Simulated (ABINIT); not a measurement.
Crystal: ZrS3.

```xyz
8
Lattice="5.1785 0.0000 0.0000 0.0000 3.6516 0.0000 -1.1882 0.0000 9.1208" Properties=species:S:1:pos:R:3 pbc="T T T"
Zr    3.2901    0.9129    3.1760
Zr    0.7002    2.7387    5.9448
S     2.2588    2.7387    1.6070
S     1.7315    0.9129    7.5138
S     3.2899    2.7387    5.0419
S     0.7004    0.9129    4.0789
S    -0.3281    0.9129    7.5164
S     4.3184    2.7387    1.6044
```

The cell comes from a database or a generator and needn't be the stable form of this composition.

```yaml
Program: ABINIT 10.8.3 (patched build)
Task: relaxation of cell and atoms
Functional: PBEsol
Potentials_or_basis: JTH PAW PBE v2.0
Cutoff: 544 eV
k_mesh: 3 × 4 × 2
Occupations: fermi-dirac, width 0.05 eV
Spin: no spin polarisation
```

At the start: pressure -2.4 GPa; volume 21.56 Å³/atom.

**Question.** How do energy, volume and symmetry change on relaxing?

**Answer.** Over 13 steps the energy falls by 10.5 meV/atom and the volume is 20.61 Å³/atom (-4.4 %); space group P2_1/m (No. 11, to 0.05 Å).

The path:
```tsv
step	energy change (eV)	largest force (eV/Å)	pressure (GPa)	volume (Å³)
1	0.0000	0.3400	-2.35	172.47
2	-0.0206	0.3152	-1.81	171.24
3	-0.0597	0.2309	0.30	166.46
4	-0.0641	0.1792	0.30	166.15
5	-0.0781	0.1101	-0.01	165.11
6	-0.0793	0.1019	-0.06	165.09
7	-0.0807	0.1149	-0.03	165.06
8	-0.0813	0.1143	0.01	165.04
9	-0.0823	0.0914	0.08	164.98
10	-0.0832	0.0782	0.10	164.92
11	-0.0838	0.0513	0.05	164.87
12	-0.0839	0.0316	0.00	164.86
13	-0.0840	0.0153	-0.02	164.86
```

Final structure:
```
Zr S
1.0
     5.01864    0.00000    0.00140
     0.00000    3.62184    0.00000
    -1.14908    0.00000    9.06951
Zr S
2 6
Cartesian
  3.1891 0.9055 3.1463
  0.6805 2.7164 5.9246
  2.1428 2.7164 1.6025
  1.7268 0.9055 7.4684
  3.1902 2.7164 5.0108
  0.6793 0.9055 4.0601
  -0.3636 0.9055 7.4698
  4.2331 2.7164 1.6011
```

Caveat: the k mesh is coarse (spacing up to 0.43 Å⁻¹), so the values aren't converged; the PAW data sets were made with another functional, which shifts forces and pressure a little; this functional lacks dispersion, which binds the layers, so the pressure and a relaxed spacing across them are unreliable.

Cost: the PBEsol cell relaxation behind this (8 atoms in its input) took 6.5 min (wall time) on 4 MPI ranks of Arm Neoverse V2. The command was `mpirun --bind-to none -np 4 abinit run.abi > log 2>&1`. The host was shared with other jobs, which can slow a run.
